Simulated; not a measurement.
Runs of the program on InP. The structure is hexagonal, space group P6_3mc (No. 186). The conventional cell has a = 4.168 Å, b = 4.168 Å, c = 6.840 Å, α = 90.00°, β = 90.00°, γ = 120.00°. Around In (site symmetry 3m) lie 4 P at 2.55 to 2.56 Å. P (site symmetry 3m) has 4 In at 2.55 to 2.56 Å as nearest neighbours. Measurements of this composition are mostly on another form, of space group No. 216.

```csv
level,cutoff (eV),gap on the mesh (eV),pressure (GPa),largest force (eV/Å)
r2SCAN50,500,3.69,-2.3,-
PBEsol0,420,2.00,(d),0.01
B3LYP,420,(b),2.8,0.02
r2SCANh,500,1.60,-0.4,0.02
HF,420,7.21,3.2,-
HSE03,420,1.29,0.2,0.01
HSEsol,420,(a),-1.9,0.01
PBE0,420,(c),-0.3,0.01
r2SCAN0,500,2.36,-1.1,0.01
```

Alike in all rows: task band structure; potentials or basis built-in PAW; no spin polarisation; cell as given; k mesh 4 × 4 × 2; smearing fermi-dirac 0.05 eV; the mesh is coarse, so values aren't converged.

Fill in the values left out.

(a) 1.34; (b) 1.68; (c) 2.11; (d) -2.1.

Caveats: all runs use coarse meshes; spin-orbit coupling is left out, which moves the levels of the heavy elements; the PAW data sets come from PBE, with cores solved anew for the run's functional, which leaves a small shift of forces and pressure; the thresholds are loose for stress.

A k mesh can miss the band edges, and the runs leave out spin-orbit coupling on In.

Timing: 9 timed runs behind this (inputs of 4 atoms) took 6.6 to 10 min of wall time each (median 6.9 min), on 2 threads of Intel Xeon at 2.5 GHz (Skylake/Cascade Lake). Of these: r2SCANh band structure, 6.6 min; PBE0 band structure, 6.9 min; PBEsol0 band structure, 7.1 min; r2SCAN50 band structure, 10 min. Each time covers all that its run computed. The hosts were shared, and the program was a development build.
